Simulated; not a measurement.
Convergence test, HgO₂

Method: DFT PBE, scalar-relativistic, plane waves, PAW.

```cif
data_structure
_symmetry_space_group_name_H-M 'P 1'
_symmetry_Int_Tables_number 1
_cell_length_a 3.5279
_cell_length_b 3.5279
_cell_length_c 3.5192
_cell_angle_alpha 101.566
_cell_angle_beta 101.566
_cell_angle_gamma 101.376
_cell_volume 40.73
loop_
_atom_site_label
_atom_site_type_symbol
_atom_site_fract_x
_atom_site_fract_y
_atom_site_fract_z
_atom_site_occupancy
Hg1 Hg 0.00000 0.00000 0.00000 1
O1 O 0.47600 0.47600 0.28000 1
O2 O 0.52400 0.52400 0.72000 1
```

```json
{"plane-wave cutoff": "420 eV", "Γ-centred k-mesh": "10×10×10", "occupation rule": "Gaussian smearing, 0.02 eV", "spin treatment": "unpolarised", "valence charge of the PAW sets": "Hg 20, O 6"}
```

The atoms stay fixed while the ratio of density to wavefunction cutoff is varied. ΔE is the energy extrapolated to zero smearing, less that of the reference run (9). The cell isn't necessarily relaxed at this level. Spin–orbit coupling is left out. Pressure is positive in compression.

```
ratio  ΔE (meV/atom) P (GPa) largest change of a force component (eV/Å) gap on mesh (eV)
    2          -5.33    11.35                                       0.018             0.275
    3              ?        ?                                           ?                 ?
    9           0.00    10.63                                       0.000             0.272
```

Q: Fill in the withheld rows.

A: The withheld rows:

```json
{"ratio": "3", "ΔE (meV/atom)": "0.08", "P (GPa)": "10.62", "largest change of a force component (eV/Å)": "0.000", "gap on mesh (eV)": "0.272"}
```

Cost: 3 timed runs behind this (PBE single point; inputs of 3 atoms) took 4 to 6.6 s of wall time each, on 2 threads (processor not recorded). The program was a development build.
